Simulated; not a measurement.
Crystal: CsO2.

```xyz
3
Lattice="-2.2385 2.2385 3.6750 2.2385 -2.2385 3.6750 2.2385 2.2385 -3.6750" Properties=species:S:1:pos:R:3 pbc="T T T"
Cs    0.0000    0.0000    0.0000
O     0.0000    0.0000    4.2711
O     0.0000    0.0000    3.0789
```

| Quantity | Value |
| --- | --- |
| Program | unnamed code |
| Task | relaxation of cell and atoms |
| Functional | PBE |
| Potentials or basis | built-in PAW |
| Cutoff | 420 eV (not typed: the program's choice for these potentials) |
| k mesh | 8 × 8 × 8 |
| Occupations | fermi-dirac, width 0.05 eV |
| Spin | no spin polarisation |

At the start: volume 24.55 Å³/atom.

Question: How do energy, volume and symmetry change on relaxing?

Answer: It ends after 9 steps and the volume is 24.45 Å³/atom (-0.4 %); space group I4/mmm (No. 139, to 0.05 Å).

Step by step:
```tsv
step	energy change (eV)	largest force (eV/Å)	volume (Å³)
1	0.0000	9.2278	73.66
2	-0.5049	2.9750	71.71
3	-0.5848	0.8220	73.68
4	-0.5929	0.1330	73.55
5	-0.5933	0.0113	73.48
6	-0.5934	0.0038	73.45
7	-0.5927	0.0039	73.45
8	-0.5928	0.0028	73.35
9	-0.5928	0.0028	73.35
```

Final structure:
```
Cs O
1.0
    -2.23225    2.23225    3.67985
     2.23225   -2.23225    3.67985
     2.23225    2.23225   -3.67985
Cs O
1 2
Cartesian
  0.0000 0.0000 0.0000
  0.0000 0.0000 4.3506
  0.0000 0.0000 3.0091
```

Caveat: the plane-wave basis is chosen anew once the cell has moved, so the energies of steps on either side of that aren't comparable; the pressure holds a Pulay correction of +0.3 GPa for the finite cutoff; an odd number of electrons without spin polarisation forces a metal; a magnetic or distorted state may lie lower.

The PBE cell relaxation behind this (3 atoms in its input) needed 18 s on 2 threads of Arm Neoverse V2, with a peak memory of 0.39 GiB. Launch command: `dft run input.yaml --threads 2 --pin off --max-ram 5632MiB --backend cpu --events-out ev --progress --plain --runs-dir out`. The host was shared, so the time is rough. The program was a development build.
